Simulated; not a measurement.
**TiS2 under changes of volume**

One of the cells (19.139 Å³/atom); the others are scaled copies at fixed shape and fractional positions:

```
Ti S
1.0
     3.41200    0.00000    0.00000
    -1.70600    2.95488    0.00000
     0.00000    0.00000    5.69500
Ti S
1 2
Direct
  0.00000 0.00000 0.00000
  0.66667 0.33333 0.75000
  0.33333 0.66667 0.25000
```

* Program: an electronic-structure code
* Functional: PBE
* Potentials or basis: built-in PAW
* Cutoff: 420 eV (not typed: the program's choice for these potentials)
* k mesh: 9 × 9 × 5
* Occupations: fermi-dirac, width 0.05 eV
* Spin: no spin polarisation

```tsv
volume (Å³/atom)	energy over the lowest point (meV/atom)	pressure (GPa)	largest force (eV/Å)
17.991	25.99	7.2	0.605
18.374	11.84	4.7	0.340
18.756	?	?	?
19.139	0.00	0.4	0.133
19.522	1.28	-1.5	0.345
19.905	6.77	-3.1	0.541
20.287	16.06	-4.7	0.723
```

Question: What does the run at 18.756 Å³/atom give?

Answer: Energy over the lowest point 3.36 meV/atom; pressure 2.4 GPa; largest force 0.095 eV/Å.

Worked out: A Birch-Murnaghan fit of order 3 (a polynomial in V^(-2/3)) to the other rows has its minimum at 19.22 Å³/atom with B0 = V·E''(V) = 96 GPa and B' = 3.9 at fixed shape and positions, which overstates the stiffness. It gives 3.37 meV/atom at 18.756 Å³/atom, against the run's 3.36, and -dE/dV = 2.4 GPa, against 2.4.

Energies are extrapolated to zero smearing.

Caveats: this functional lacks dispersion, which binds the layers, so the pressure and a relaxed spacing across them are unreliable (some runs).

Timing: 7 timed runs behind this (PBE single point; inputs of 3 atoms) needed 1.4 to 2.3 s of wall time each (median 1.7 s), on one thread of Intel Xeon at 2.3 GHz. Launch command: `dft run input.yaml --threads 1 --pin off --max-ram 3584MiB --backend cpu --events-out ev --progress --plain --runs-dir out`. The hosts were shared with other jobs. The program was a development build.
